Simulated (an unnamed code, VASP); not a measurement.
# Cross-check of In5AgSe8 between VASP and the unnamed code

One calculation is typed for both programs; each brings its own data sets. How far apart do they land? The cell is taken from a series of runs on this material, whose earlier steps may have relaxed, scaled, displaced or heated it; both programs get it as it stands.

Method: plane waves, with VASP 6.6.1 beside it; BLYP with D3(BJ), in the unnamed code.

### Step 1. The starting structure

Symmetry: P-42m, No. 111, tetragonal system. The conventional cell has a = 5.793 Å, b = 5.793 Å, c = 11.622 Å, α = 90.00°, β = 90.00°, γ = 90.00°. Nearest to In lie 4 Se at 2.60 to 2.61 Å. In has 4 Se at 2.58 Å nearest. Nearest to Ag lie 4 Se at 2.64 Å. Nearest to Se lie 3 In at 2.58 to 2.61 Å. Nearest to Se lie 2 In at 2.60 Å and 1 Ag at 2.64 Å. Farther neighbours and most contacts between anions are not listed.

### Step 2. The unnamed code: relaxation of cell and atoms, BLYP with D3(BJ)

The unnamed code runs on its default PAW (the set named soft_2) files.

The relaxed volume is the usual yardstick between codes: in a stiff, nearly cubic crystal its relative difference is about their pressure difference at one cell divided by the bulk modulus.

Input file input.yaml:

```yaml
crystal:
  lattice:
    - [5.7934, 0.0, 0.0]
    - [0.0, 5.7934, 0.0]
    - [0.0, 0.0, 11.6223]
  atoms:
    - { symbol: In, position: [0.0, 0.5, 0.25013] }
    - { symbol: In, position: [0.5, 0.0, 0.74987] }
    - { symbol: In, position: [0.0, 0.5, 0.74987] }
    - { symbol: In, position: [0.5, 0.0, 0.25013] }
    - { symbol: In, position: [0.5, 0.5, 0.0] }
    - { symbol: Ag, position: [0.0, 0.0, 0.5] }
    - { symbol: Se, position: [0.22834, 0.22834, 0.11225] }
    - { symbol: Se, position: [0.22834, 0.77166, 0.88775] }
    - { symbol: Se, position: [0.77166, 0.77166, 0.11225] }
    - { symbol: Se, position: [0.77166, 0.22834, 0.88775] }
    - { symbol: Se, position: [0.72177, 0.72177, 0.61414] }
    - { symbol: Se, position: [0.72177, 0.27823, 0.38586] }
    - { symbol: Se, position: [0.27823, 0.27823, 0.61414] }
    - { symbol: Se, position: [0.27823, 0.72177, 0.38586] }
kpoints:
  mp_grid: { grid: [6, 6, 4] }
hamiltonian:
  xc: blyp
  dispersion: d3bj
scf:
  occupations: { method: gaussian, width: 0.01 }
output:
  forces: true
  stress: true
  eigenvalues: true
relax:
  adjacent_minimum: "off"
  f_tol: 0.005
  max_steps: 60
  cell: { stress_tol: 0.03 }
```

Launch:

```sh
dft run input.yaml --threads 8 --pin off --max-ram 16384MiB --backend cpu --events-out ev --progress --plain --runs-dir out
```

Numbers of over 12 decimals in the logs are rounded to 6 here.

What it wrote:

```text
Engine: dft, aarch64-unknown-linux-gnu
Pseudopotentials: kind: paw
Pseudopotential: In, paw, valence charge 13, recommended cutoff 420 eV (normal), In.paw
Pseudopotential: Ag, paw, valence charge 19, recommended cutoff 420 eV (normal), Ag.paw
Pseudopotential: Se, paw, valence charge 16, recommended cutoff 420 eV (normal), Se.paw
Functional definition: BLYP
  parameter beta = 0.0042
  parameter a = 0.04918
  parameter b = 0.132
  parameter c = 0.2533
  parameter d = 0.349
  exchange = b88_x(beta = beta)
  correlation = lyp_c(a = a, b = b, c = c, d = d)
Crystal: 14 atoms, lattice volume = 390.085 Å³
Basis set: ecut = 420 eV, 7635 PW (Γ), exchange–correlation on 80×80×160 points (8 copies of the dense FFT grid, shifted against one another)
Bands: 128, of which v1, the nominal top of the filled ones, is band 106 counted from 1 (105 counted from 0)
Symmetry: 8 space group operations
Space group: P-42m (ITA 111), of the structure as read, at distance tolerance 7.3e-5 Å
k-points: 30 of 144 (time reversal used)
Non-local potential: In, projectors of the file, l = 0: 2, l = 1: 2, l = 2: 2, l = 3: 2
Non-local potential: Ag, projectors of the file, l = 0: 3, l = 1: 2, l = 2: 2, l = 3: 1
Non-local potential: Se, projectors of the file, l = 0: 2, l = 1: 2, l = 2: 3, l = 3: 1
PAW form: soft (Blöchl's): semilocal exchange-correlation on the pseudo side does not see the compensation charge
PAW frozen core: In, regenerated for the run's functional, and the local potential with it (the file was generated under x = pbe(κ = 0.804, μ = 0.219515), c = pbe(β = 0.066725))
PAW frozen core: Ag, regenerated for the run's functional, and the local potential with it (the file was generated under x = pbe(κ = 0.804, μ = 0.219515), c = pbe(β = 0.066725))
PAW frozen core: Se, regenerated for the run's functional, and the local potential with it (the file was generated under x = pbe(κ = 0.804, μ = 0.219515), c = pbe(β = 0.066725))
PAW one-centre angular grid: In, 590 points (default); XC on 64 Gauss nodes
PAW one-centre angular grid: Ag, 590 points (default); XC on 64 Gauss nodes
PAW one-centre angular grid: Se, 590 points (default); XC on 64 Gauss nodes
Initial density: superposition of atomic densities (neutral atoms: chi_scale 0, normalization atom), corrected by the library's trained network
Initial wavefunctions: pseudopotential atomic-orbital guess
Functional: x = b88, c = lyp
SCF iter   1: F=—  HF=-79533.123929 eV  |F-HF|=—  |Δ(HF+E_count)|=         —  Δρ=5.72e-3  dr2=1.51e-1  ethr=1.77e-3  ⟨swp⟩=6.2  Hψ=13841  notcnv=0  defer=23
preconditioner: auto → Resta (q_TF=auto, 2.465 Å⁻¹)  ε∞=3.5  [insulator: Δε(μ)=0.240 eV  Ē_g=13.277 eV  σ=0.010 eV  W_gap=1.00  n_scr=100 (ndim 8)  ℏωp=20.9 eV  f_vac=0.094  D(μ)=0.00/eV (n_scr^D=0)  ε∞_Penn≈3.5]
SCF iter   2: F=—  HF=-79533.091740 eV  |F-HF|=—  |Δ(HF+E_count)|=   3.22e-2  Δρ=2.44e-3  dr2=2.34e-2  ethr=7.15e-5  ⟨swp⟩=2.1  Hψ=5102  notcnv=0  defer=470
SCF iter   3: F=—  HF=-79533.086381 eV  |F-HF|=—  |Δ(HF+E_count)|=   5.36e-3  Δρ=8.94e-4  dr2=6.56e-3  ethr=1.11e-5  ⟨swp⟩=2.0  Hψ=4653  notcnv=0  defer=470
SCF iter   4: F=—  HF=-79533.085345 eV  |F-HF|=—  |Δ(HF+E_count)|=   1.04e-3  Δρ=3.17e-4  dr2=5.61e-4  ethr=3.09e-6  ⟨swp⟩=2.0  Hψ=4497  notcnv=0  defer=470
SCF iter   5: F=—  HF=-79533.085350 eV  |F-HF|=—  |Δ(HF+E_count)|=   5.74e-6  Δρ=9.90e-5  dr2=5.67e-5  ethr=2.65e-7  ⟨swp⟩=2.0  Hψ=6526  notcnv=0  defer=470
SCF iter   6: F=—  HF=-79533.085078 eV  |F-HF|=—  |Δ(HF+E_count)|=   2.73e-4  Δρ=3.29e-5  dr2=5.07e-6  ethr=2.67e-8  ⟨swp⟩=2.0  Hψ=6430  notcnv=0  defer=470
SCF iter   7: F=—  HF=-79533.085082 eV  |F-HF|=—  |Δ(HF+E_count)|=   4.21e-6  Δρ=9.52e-6  dr2=4.08e-7  ethr=2.39e-9  ⟨swp⟩=2.0  Hψ=5584  notcnv=0  defer=470
SCF iter   8: F=-79533.085082 eV  HF=-79533.085082 eV  |F-HF|=2.50e-8  |Δ(HF+E_count)|=   3.08e-7  Δρ=3.43e-6  dr2=5.47e-8  ethr=4.72e-11  ⟨swp⟩=9.6  Hψ=18771  notcnv=0
SCF 1 converged in 8 iterations: F = -79533.085082 eV  dr2 = 5.47e-8
  greatest PAW one-centre occupation: 1.001 electrons in one spin orbital (limit 2), on the Ag atom at site 5 (counted from 0), in its partial waves of l = 0
relax step   1: F+E_penalty+E_count = -79533.08508221 eV  Δ(F+E_penalty+E_count) = +0.000e0 eV  max|allowed force component| = 8.634e-1 eV/Å  Δτ_max = 0.0000 Å  P = +1.598 GPa  Ω = 390.085 Å³  (8 SCF iters, dr2 threshold 1.00e-7 eV, accepted)
Crystal: 14 atoms, lattice volume = 387.209 Å³
Basis set: ecut = 420 eV, 7595 PW (Γ), exchange–correlation on 80×80×160 points (8 copies of the dense FFT grid, shifted against one another)
Initial density: handed on by an earlier stage of this run
Initial wavefunctions: those handed on with the density
iter 1 solved again at ethr=2.25e-4 eV; its pass at ethr=3.10e-3 eV (dr2=4.76e-1 eV) is discarded
[...]
SCF converged after 6 iterations
Free energy (F): -79533.356217 eV
Harris-Foulkes:  -79533.356217 eV  (|F-HF|=2.91e-11)
Internal energy: -79533.356217 eV  (E = F + TS)
E sigma→0 (E₀):  -79533.356217 eV
Fermi energy:    7.856520 eV
--- Per-component energies (eV) ---
  E_band       = -3734.055763
  E_kinetic    = 2701.211733
  E_local      = -30385.976117  (includes V_loc(G=0)·N_el)
  E_nonlocal   = -2880.252370
  E_hartree    = 14240.912934
  E_xc         = -2071.850932
  E_vxc        = -1485.120477  (∫ρ·V_xc dr)
  E_paw        = -40181.294174  (= ΣΔE_a)
  E_vpaw       = -165.739577  (= ΣTr[D̂ρ^β])
  E_aug_tail   = -0.004474  (compensation charges beyond the density's cutoff)
  E_ewald      = -20947.138735
  E_disp       = -10.192964  (pairwise vdW)
  E_core_change = 1.228884  (= ΣΔE_core)
  E_smearing   = -0.000000  (= −TS)
  E_closure    = -0.000000  (closes the sum)
  Σ components = -79533.356217   (vs F -79533.356217, Δ=0.00e0)
--- Forces (eV/Å), atoms counted from 1 ---
  atom   1  In    -0.00000000    -0.00000000    -0.00335598
  atom   2  In    -0.00000000    -0.00000000     0.00335598
  atom   3  In    -0.00000000     0.00000000     0.00335598
  atom   4  In    -0.00000000     0.00000000    -0.00335598
  atom   5  In    -0.00000000     0.00000000     0.00000000
  atom   6  Ag    -0.00000000     0.00000000     0.00000000
  atom   7  Se    -0.00205188    -0.00205188    -0.00052038
  atom   8  Se    -0.00205188     0.00205188     0.00052038
  atom   9  Se     0.00205188     0.00205188    -0.00052038
  atom  10  Se     0.00205188    -0.00205188     0.00052038
  atom  11  Se    -0.00010319    -0.00010319    -0.00279998
  atom  12  Se    -0.00010319     0.00010319     0.00279998
  atom  13  Se     0.00010319     0.00010319    -0.00279998
  atom  14  Se     0.00010319    -0.00010319     0.00279998
  max |Σ_I F_I| component: 1.19e-16 eV/Å
--- Stress (GPa, compression-positive) ---
        0.023777       0.000000      -0.000000
        0.000000       0.023777      -0.000000
       -0.000000      -0.000000       0.007715
  P = ⅓ Tr σ = 0.0184 GPa (0.184 kbar)
--- Band table (eV; the first three rows and the last of 30) ---
  k-point 0: bands = [... 102 lower, 6.5027, 7.4019, 7.7275, 7.7275, 7.9610, 9.1553, 9.3363, 10.0009, ... 18 higher]
  k-point 1: bands = [... 102 lower, 6.5929, 7.0600, 7.6759, 7.6759, 8.3962, 9.1458, 9.5387, 9.8262, ... 18 higher]
  k-point 2: bands = [... 102 lower, 6.6851, 6.8509, 7.6173, 7.6173, 8.8378, 9.0596, 9.5585, 9.9446, ... 18 higher]
  k-point 29: bands = [... 102 lower, 6.5881, 6.8520, 7.7492, 7.7492, 8.9645, 9.4624, 9.4624, 9.5768, ... 18 higher]
--- Relaxed structure (5 steps of the walk, 5 accepted, 1 SCFs on fresh bases) ---
  F+E_penalty+E_count = -79533.35621685 eV   max|allowed force component| = 3.356e-3 eV/Å   (the final SCF, on the basis selected at the relaxed cell)
  cell:  # Å, volume = 391.5602 Å³
    - [5.809194, 0.0, 0.0]
    - [0.0, 5.809194, 0]
    - [0.0, 0, 11.602905]
  atoms:
    - { symbol: In, position: [-5.527442537108193e-19, 0.500000, 0.256964] }
    - { symbol: In, position: [0.500000, 1.2632244734140994e-19, 0.743036] }
    - { symbol: In, position: [-5.527442537108191e-19, 0.500000, 0.743036] }
    - { symbol: In, position: [0.500000, 1.2632244734140666e-19, 0.256964] }
    - { symbol: In, position: [0.500000, 0.500000, -1.172742931122859e-19] }
    - { symbol: Ag, position: [-5.527442537108192e-19, 1.263224473414084e-19, 0.5] }
    - { symbol: Se, position: [0.218122, 0.218122, 0.109827] }
    - { symbol: Se, position: [0.218122, 0.781878, 0.890173] }
    - { symbol: Se, position: [0.781878, 0.781878, 0.109827] }
    - { symbol: Se, position: [0.781878, 0.218122, 0.890173] }
    - { symbol: Se, position: [0.716442, 0.716442, 0.610109] }
    - { symbol: Se, position: [0.716442, 0.283558, 0.389891] }
    - { symbol: Se, position: [0.283558, 0.283558, 0.610109] }
    - { symbol: Se, position: [0.283558, 0.716442, 0.389891] }
```

It took 2.1 min on 8 threads of Arm Neoverse V2, shared host; peak memory 2.7 GiB.

The column dr2 measures how far the density is from self-consistency, as an energy; F and HF (Harris–Foulkes) agree once it is small.

(Continued in part 2 of 2.)

[Lines on the potential files, build, host, timing and source positions are cut from VASP's logs without a mark.]

[Logs are printed without paths, hosts, clocks, repeated set-up lines and the standing remarks that a program may print on its own settings, such as how far it seeks lower states.]

[Hosts, paths, dates, database ids (printed as entryN), source tags and the programs' standing remarks are cut or masked in the printed files.]

[VASP runs that did not converge can be left out without a line of their own.]
